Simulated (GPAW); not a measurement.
# TiPd (Pm-3m) in GPAW: further runs

Aim: see how the results for TiPd move with the level of theory and the settings. Levels: r2SCAN, AM05. Tasks: band structure, equation of state.

Program: GPAW 26.7.0. These are calculated values, not measurements. Logs are shortened: lines on timing, memory, paths and dates and some standing lists are left out, and cuts for length are marked. The log counts tension as positive stress, the text compression.

### 1 The structure

Symmetry: Pm-3m, No. 221, cubic system. Conventional cell: a = 3.180 Å, b = 3.180 Å, c = 3.180 Å, α = 90.00°, β = 90.00°, γ = 90.00°. Pd (site symmetry m-3m) is surrounded by 8 Ti at 2.75 Å. Ti (site symmetry m-3m) is surrounded by 8 Pd at 2.75 Å.

### 2 Band structure, r2SCAN, spin-orbit coupling, no magnetisation

Contents of run.py:

```python
import numpy as np
from ase.dft.bandgap import bandgap
from ase.io import read, write
from ase.units import GPa
from gpaw import GPAW, PW
from gpaw.spinorbit import soc_eigenstates

atoms = read('POSCAR')

calc = GPAW(mode=PW(600),
            xc='MGGA_X_R2SCAN+MGGA_C_R2SCAN',
            kpts={'size': (7, 7, 7), 'gamma': True},
            occupations={'name': 'fermi-dirac', 'width': 0.05},
            nbands=27,
            convergence={'density': 1e-05, 'energy': 1e-05},
            maxiter=150,
            txt='gpaw.txt')
atoms.calc = calc
energy = atoms.get_potential_energy()
forces = atoms.get_forces()
stress = atoms.get_stress()
calc.write('gs.gpw')
write('result.traj', atoms)
print(f'Energy: {energy:.6f} eV')
print('Forces (eV/A):')
print(forces.round(4))
print('Stress (GPa):', (stress / GPa).round(3))
print('Fermi level:', round(calc.get_fermi_level(), 4), 'eV')
print(f'Gap: {bandgap(calc)[0]:.4f} eV, direct: {bandgap(calc, direct=True)[0]:.4f} eV')

path = atoms.cell.bandpath('GXMGRX,MR', npoints=80, eps=1e-4)
bs_calc = calc.fixed_density(kpts=path, symmetry='off', nbands=39,
                             convergence={'bands': 'CBM+6.0', 'eigenstates': 1e-6}, txt='bands.txt')
bs = bs_calc.band_structure()
bs.write('bs.json')
print(f'Gap on the path: {bandgap(bs_calc)[0]:.4f} eV')

soc = soc_eigenstates(bs_calc, theta=90, phi=0, ignore_xc_potential=True)
np.savetxt('soc_bands.dat', soc.eigenvalues(), fmt='%.4f')
mesh = soc_eigenstates('gs.gpw', theta=90, phi=0, ignore_xc_potential=True)
np.savetxt('soc_mesh.dat', mesh.eigenvalues(), fmt='%.4f')
print('Fermi level with spin-orbit coupling:', round(mesh.fermi_level, 4), 'eV')
```

Contents of POSCAR:

```
TiPd
1.0
    3.1800000000      0.0000000000      0.0000000000
    0.0000000000      3.1800000000      0.0000000000
    0.0000000000      0.0000000000      3.1800000000
Pd Ti
1 1
Direct
    0.0000000000      0.0000000000      0.0000000000
    0.5000000000      0.5000000000      0.5000000000
```

Potentials or basis: GPAW PAW data sets (gpaw-data 1.2.1), pw.

Run with:

```console
> OMP_NUM_THREADS=1 python run.py
```

gpaw.txt:

```text
__  _  _
 | _ |_)|_||  |
 |__||  | ||/\| - 26.7.0

Input parameters:
  mode=PW(ecut=600.0),
  convergence={'density': 1e-05, 'energy': 1e-05},
  kpts=MonkhorstPack(size=(7, 7, 7), gamma=True),
  maxiter=150,
  nbands=27,
  occupations=Occupations(name='fermi-dirac', width=0.05),
  xc=XC(name='MGGA_X_R2SCAN+MGGA_C_R2SCAN')

Diagonalizing LCAO Hamiltonian
Converting LCAO to pw mode
   .-------.
  /|       |
 * |       |
 | |  Ti   |
 | .-------.
 |/       /
 Pd------*

Atoms  # Å, Bohr magnetons
|   | symbol |        x |        y |        z |    initial magnetic moments |
|---|--------|----------|----------|----------|-----------------------------|
| 0 |     Pd | 0.000000 | 0.000000 | 0.000000 | ( 0.0000,  0.0000,  0.0000) |
| 1 |     Ti | 1.590000 | 1.590000 | 1.590000 | ( 0.0000,  0.0000,  0.0000) |

Unit cell  # Å
| periodic |        x |        y |        z |  lengths |    angles |
|----------|----------|----------|----------|----------|-----------|
|      yes | 3.180000 | 0.000000 | 0.000000 | 3.180000 | 90.000000 |
|      yes | 0.000000 | 3.180000 | 0.000000 | 3.180000 | 90.000000 |
|      yes | 0.000000 | 0.000000 | 3.180000 | 3.180000 | 90.000000 |

Number of symmetries: 48
Symmetry operations  # r_c * U_cc + t_c -> r_c
|    | kind |            matrix            |
|----|------|------------------------------|
|  0 |  E   |  1, 0, 0,  0, 1, 0,  0, 0, 1 |
|  1 |  σ   |  1, 0, 0,  0, 1, 0,  0, 0,-1 |
|  2 |  σ   |  1, 0, 0,  0, 0, 1,  0, 1, 0 |
|  3 |  C4  |  1, 0, 0,  0, 0, 1,  0,-1, 0 |
|  4 |  C4  |  1, 0, 0,  0, 0,-1,  0, 1, 0 |
|  5 |  σ   |  1, 0, 0,  0, 0,-1,  0,-1, 0 |
|  6 |  σ   |  1, 0, 0,  0,-1, 0,  0, 0, 1 |
|  7 |  C2  |  1, 0, 0,  0,-1, 0,  0, 0,-1 |
|  8 |  σ   |  0, 1, 0,  1, 0, 0,  0, 0, 1 |
|  9 |  C2  |  0, 1, 0,  1, 0, 0,  0, 0,-1 |
| 10 |  C3  |  0, 1, 0,  0, 0, 1,  1, 0, 0 |
| 11 |  S6  |  0, 1, 0,  0, 0, 1, -1, 0, 0 |
| 12 |  S6  |  0, 1, 0,  0, 0,-1,  1, 0, 0 |
| 13 |  C3  |  0, 1, 0,  0, 0,-1, -1, 0, 0 |
| 14 |  C4  |  0, 1, 0, -1, 0, 0,  0, 0, 1 |
| 15 |  S4  |  0, 1, 0, -1, 0, 0,  0, 0,-1 |
| 16 |  C3  |  0, 0, 1,  1, 0, 0,  0, 1, 0 |
| 17 |  S6  |  0, 0, 1,  1, 0, 0,  0,-1, 0 |
| 18 |  σ   |  0, 0, 1,  0, 1, 0,  1, 0, 0 |
| 19 |  C4  |  0, 0, 1,  0, 1, 0, -1, 0, 0 |
| 20 |  C2  |  0, 0, 1,  0,-1, 0,  1, 0, 0 |
| 21 |  S4  |  0, 0, 1,  0,-1, 0, -1, 0, 0 |
| 22 |  S6  |  0, 0, 1, -1, 0, 0,  0, 1, 0 |
| 23 |  C3  |  0, 0, 1, -1, 0, 0,  0,-1, 0 |
| 24 |  S6  |  0, 0,-1,  1, 0, 0,  0, 1, 0 |
| 25 |  C3  |  0, 0,-1,  1, 0, 0,  0,-1, 0 |
| 26 |  C4  |  0, 0,-1,  0, 1, 0,  1, 0, 0 |
| 27 |  σ   |  0, 0,-1,  0, 1, 0, -1, 0, 0 |
| 28 |  S4  |  0, 0,-1,  0,-1, 0,  1, 0, 0 |
| 29 |  C2  |  0, 0,-1,  0,-1, 0, -1, 0, 0 |
| 30 |  C3  |  0, 0,-1, -1, 0, 0,  0, 1, 0 |
| 31 |  S6  |  0, 0,-1, -1, 0, 0,  0,-1, 0 |
| 32 |  C4  |  0,-1, 0,  1, 0, 0,  0, 0, 1 |
| 33 |  S4  |  0,-1, 0,  1, 0, 0,  0, 0,-1 |
| 34 |  S6  |  0,-1, 0,  0, 0, 1,  1, 0, 0 |
| 35 |  C3  |  0,-1, 0,  0, 0, 1, -1, 0, 0 |
| 36 |  C3  |  0,-1, 0,  0, 0,-1,  1, 0, 0 |
| 37 |  S6  |  0,-1, 0,  0, 0,-1, -1, 0, 0 |
| 38 |  σ   |  0,-1, 0, -1, 0, 0,  0, 0, 1 |
| 39 |  C2  |  0,-1, 0, -1, 0, 0,  0, 0,-1 |
| 40 |  σ   | -1, 0, 0,  0, 1, 0,  0, 0, 1 |
| 41 |  C2  | -1, 0, 0,  0, 1, 0,  0, 0,-1 |
| 42 |  C2  | -1, 0, 0,  0, 0, 1,  0, 1, 0 |
[... 72 lines left out ...]
    |   4d | 10.000 |      -4.047 |    1.228 |
    |    s |        |      23.896 |    1.228 |
    |    d |        |      23.165 |    1.228 |

    Using partial waves for Pd as LCAO basis

  Ti:
    name:    Titanium
    Z:       22.0
    valence: 12
    core:    10
    charge:  0.0  # [|e|]
    compensation charges:
      type: gauss
      rc: 0.38  # [Å]
      lmax: 2
    cutoffs:
      filter: 2.23  # [Å]
      core: 1.02  # [Å]
    projectors
    | kind |    occ | energy [eV] | rcut [Å] |
    |------|--------|-------------|----------|
    |   3s |  2.000 |     -62.623 |    1.270 |
    |   4s |  2.000 |      -4.466 |    1.270 |
    |   3p |  6.000 |     -38.862 |    1.058 |
    |   4p |  0.000 |      -1.466 |    1.058 |
    |   3d |  2.000 |      -4.258 |    1.058 |
    |    d |        |      22.953 |    1.058 |

    Using partial waves for Ti as LCAO basis

Reference energy: -160451.505000  # eV

eigensolver:
  PPCG
  Converge bands: occupied
  niter=2

density mixing:
  MSR1-Mixer
  Pratt-step length: 0.05
  Maximum mixing coefficient: 0.75
  Old densities: 10
  SVD Regularization: 0.005
  Good broyden scale: 1.0
  Trust region scale: 1.0
  Backstep threshold: 4.0
  History deletion threshold: 6.0
  Fourier metric: weight=20.0, sigma=0.015

occupation numbers:
  Fermi-Dirac:
    width: 0.0500  # eV

poisson solver:
  ecut: 4800.0  # eV

xc functional:
  name: MGGA_X_R2SCAN+MGGA_C_R2SCAN with 2 nearest neighbor stencil

convergence criteria:
- Maximum integral of absolute [dens]ity change: 1e-05 electrons / valence electron
- Maximum [total energy] change in last 3 cyles: 1e-05 eV / valence electron
- Maximum integral of absolute [eigenst]ate change: 4e-08 eV^2 / valence electron
maximum number of iterations: 150

SCF iterations
|iter     | |      energy | eigst |  dens |
|---------|-|-------------|-------|-------|
|iter:   1| |  -41.259999 | +0.25 |       |
|iter:   2| |  -29.845017 | -1.32 | -0.71 |
|iter:   3| |  -29.746008 | -1.87 | -1.10 |
|iter:   4| |  -29.329498 | -1.64 | -1.20 |
|iter:   5| |  -29.306188 | -1.81 | -1.52 |
|iter:   6| |  -29.292084 | -3.32 | -1.86 |
|iter:   7| |  -29.297705 | -3.07 | -2.07 |
|iter:   8| |  -29.293723 | -4.29 | -2.37 |
|iter:   9| |  -29.292642 | -4.57 | -2.62 |
|iter:  10| |  -29.292706 | -5.73 | -3.17 |
|iter:  11| |  -29.292723c| -5.52 | -3.37 |
|iter:  12| |  -29.292725c| -7.43c| -4.27 |
|iter:  13| |  -29.292727c| -7.69c| -4.58 |
|iter:  14| |  -29.292727c| -7.82c| -4.94 |
|iter:  15| |  -29.292727c| -8.87c| -5.99c|

Converged in 15 steps
Energy contributions relative to reference atoms: (reference = -160451.505000)

Energy contributions:
  Kinetic:          -0.416994
  Coulomb:          -5.466382
  Zero:             -0.243898
  External:          0.000000
  Xc:              -23.155162
  Entropy:          -0.020584
  Spinorbit:         0.000000
  ----------------------------
  Free energy:     -29.303019
  Extrapolated:    -29.292727

dipole moment: (-9.498077, -9.498077, -9.498077)  # |e|*Ang

Fermi level: 9.568
Eigenvalues  # (at kpt = [0.000, 0.000, 0.000])
| band index |      eig [eV] | occ [0-2] |
|------------|---------------|-----------|
|          0 |       -50.481 |     2.000 |
|        ... |               |           |
|          5 |       -25.575 |     2.000 |
|          6 |       -25.575 |     2.000 |
|          7 |         1.885 |     2.000 |
|          8 |         4.214 |     2.000 |
|          9 |         4.214 |     2.000 |
|         10 |         6.428 |     2.000 |
[... 8 lines left out ...]
|         19 |        17.952 |     0.000 |
|         20 |        17.952 |     0.000 |
|        ... |               |           |
|         26 |        28.158 |     0.000 |

No gap
No difference between direct/indirect transitions

Forces  # eV/Ang
|        x |       y |        z |
|----------|---------|----------|
|  0.00000 | 0.00000 |  0.00000 |  # Pd   0
| -0.00000 | 0.00000 | -0.00000 |  # Ti   1

Stress tensor  # eV/Ang^3
|         x |         y |        z |
|-----------|-----------|----------|
|  0.021287 | -0.000000 | 0.000000 |
| -0.000000 |  0.021287 | 0.000000 |
|  0.000000 |  0.000000 | 0.021287 |

# Writing to gs.gpw (mode='')
```

bands.txt:

```text
Diagonalizing LCAO Hamiltonian
Converting LCAO to pw mode
convergence criteria:
- Maximum integral of absolute [eigenst]ate change: 1e-06 eV^2 / valence electron
maximum number of iterations: 150

SCF iterations
|iter     | |      energy | eigst |  dens |
|---------|-|-------------|-------|-------|
[... 84 lines left out ...]
         [0.5       , 0.5       , 0.13636364],
         [0.5       , 0.5       , 0.18181818],
         [0.5       , 0.5       , 0.22727273],
         [0.5       , 0.5       , 0.27272727],
         [0.5       , 0.5       , 0.31818182],
         [0.5       , 0.5       , 0.36363636],
         [0.5       , 0.5       , 0.40909091],
         [0.5       , 0.5       , 0.45454545],
         [0.5       , 0.5       , 0.5       ]])),
  maxiter=150,
  nbands=39,
  occupations=Occupations(name='fermi-dirac', width=0.05),
  symmetry=Symmetry(point_group=False, time_reversal=False),
  xc=XC(name='MGGA_X_R2SCAN+MGGA_C_R2SCAN')
```

It took 85 s on 1 thread of Arm Neoverse V2, shared host; peak memory 0.43 GiB.

Results:

```yaml
Free_energy: -29.3030 eV
Pressure: -3.4 GPa
Band_gap_along_the_path: none (metal or under the smearing width)
```

Levels at the corners of the path, in eV from the Fermi level:
```tsv
point	band 25	band 26	band 27	band 28	band 29	band 30	band 31	band 32
Γ	-2.97	-2.97	0.51	0.51	0.51	0.51	2.16	2.16
X	-2.72	-2.72	-0.82	-0.82	-0.61	-0.61	0.37	0.37
M	-0.75	-0.75	0.28	0.28	0.47	0.47	0.96	0.96
Γ	-2.97	-2.97	0.51	0.51	0.51	0.51	2.16	2.16
R	-1.88	-1.88	-1.69	-1.69	-1.69	-1.69	2.45	2.45
X	-2.72	-2.72	-0.82	-0.82	-0.61	-0.61	0.37	0.37
M	-0.75	-0.75	0.28	0.28	0.47	0.47	0.96	0.96
R	-1.88	-1.88	-1.69	-1.69	-1.69	-1.69	2.45	2.45
```

Caveat: spin-orbit coupling was added after a scalar SCF, so levels and gaps hold it while energy, forces, pressure and moments don't; this program's spin-orbit splittings come out too wide for heavy elements; the PAW data sets were made with another functional, which shifts forces and pressure a little.

(Part 1 of 2 ends here.)
